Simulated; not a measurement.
**ZrCo3B2: do energies and stresses tell the same story?**

All numbers below come from DFT PBEsol, scalar-relativistic, plane waves, PAW.

Plane waves to 420 eV, a k mesh through Γ of 12×12×12 on the computed 6-atom cell and Gaussian smearing (0.10 eV); no spin polarisation.

Relaxed cell: P6/mmm, a = 4.795 Å, b = 4.795 Å, c = 3.022 Å, α = 90.00°, β = 90.00°, γ = 120.00°, 6 atoms in the primitive cell. Whether it is the stable form of this composition wasn't checked.

Energies at zero smearing and pressures from the stress tensor, at volumes with shape and atoms relaxed:
```json
{"V (Å³/atom)": "8.826", "E − E(first) (meV/atom)": "0.00", "P (GPa)": "44.56"}
{"V (Å³/atom)": "9.127", "E − E(first) (meV/atom)": "-70.38", "P (GPa)": "30.70"}
{"V (Å³/atom)": "9.428", "E − E(first) (meV/atom)": "-116.63", "P (GPa)": "18.84"}
{"V (Å³/atom)": "9.729", "E − E(first) (meV/atom)": "-142.24", "P (GPa)": "8.70"}
{"V (Å³/atom)": "10.030", "E − E(first) (meV/atom)": "-150.18", "P (GPa)": "0.02"}
{"V (Å³/atom)": "10.331", "E − E(first) (meV/atom)": "-143.01", "P (GPa)": "-7.41"}
{"V (Å³/atom)": "10.632", "E − E(first) (meV/atom)": "-122.94", "P (GPa)": "-13.76"}
{"V (Å³/atom)": "11.033", "E − E(first) (meV/atom)": "-79.29", "P (GPa)": "-20.80"}
```

Problem. Check P = −dE/dV between neighbouring volumes, and get the bulk modulus from the pressures alone.

Solution. With 1 eV/Å³ = 160.2 GPa:
```
middle V (Å³/atom)  −ΔE/ΔV (GPa) mean P (GPa)
             8.977        37.476        37.628
             9.278        24.625        24.769
             9.579        13.636        13.770
             9.880         4.230         4.358
            10.180        -3.818        -3.697
            10.481       -10.691       -10.583
            10.832       -17.430       -17.279
```

The two differ by 0.15 GPa at most. The mean of two end pressures misses the average over a step by about ΔV² P″/12, up to 0.18 GPa here; with that taken off 0.03 GPa remains. The stress is the derivative of the free energy, not of the energy at zero smearing, and with free energies 0.01 GPa remains. Around V = 10.030 Å³/atom, the two neighbours give B = −V ΔP/ΔV = 10.030 × 16.11 / 0.602 = 268.5 GPa, against B0 = 267.2 GPa from the Birch–Murnaghan fit of the energies.

A ferromagnetic start lost its moments in a first run, so spin was left out; other magnetic orders weren't tried.

Wall-clock times with 6 atoms in the input, where recorded: PBEsol fixed-volume relaxation (4 runs), 53 to 86 s each; PBEsol cell relaxation, 2.1 min; PBEsol single point, 2.2 min. They ran on one thread of Arm Neoverse V1. Launch command: `dft run input.yaml --threads 1 --pin off --max-ram 2560MiB --backend cpu --events-out ev --progress --plain --runs-dir out`. This isn't a like-for-like benchmark. The hosts were shared, so the times are rough. The program was a development build.
